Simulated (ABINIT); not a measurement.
SnAu (Yuanjiangite): single point with PBEsol

The system is SnAu (Yuanjiangite).

```
CELL_PARAMETERS angstrom
4.31400 0.00000 0.00000
-2.15700 3.73603 0.00000
0.00000 0.00000 5.51200
ATOMIC_POSITIONS crystal
Au 0.00000 0.00000 0.50000
Au 0.00000 0.00000 0.00000
Sn 0.66667 0.33333 0.75000
Sn 0.33333 0.66667 0.25000
```

```yaml
Program: ABINIT 10.8.3 (patched build)
Task: single point
Functional: PBEsol
Potentials_or_basis: PseudoDojo NC SR PBEsol v0.4.1 standard
Cutoff: 871 eV
k_mesh: 5 × 5 × 4
Occupations: fermi-dirac, width 0.05 eV
Spin: no spin polarisation
```

The pressure is 0.1 GPa and the band gap on the k mesh is none (metal or under the smearing width). The valence electrons inside the program's atomic spheres are Au 15.61; Sn 10.52.

Stress tensor (GPa, compression positive):
```
0.05 0.00 0.00
0.00 0.05 0.00
0.00 0.00 0.29
```

Levels at points of the mesh, in eV from the Fermi level:
| k point | band 31 | band 32 | band 33 | band 34 | band 35 | band 36 |
| --- | --- | --- | --- | --- | --- | --- |
| (0.00, 0.00, 0.00) | -0.91 | 0.81 | 0.81 | 2.80 | 3.03 | 3.31 |
| (0.00, 0.00, 0.50) | 0.06 | 0.06 | 2.55 | 2.55 | 2.55 | 2.55 |

Wall time 39 s on 4 MPI ranks on Arm Neoverse V2, on a shared host, peak memory 0.36 GiB a rank.

Caveat: the cutoff is short for stress, so the pressure is rough. Spin-orbit coupling is left out, which matters for the levels of Au.
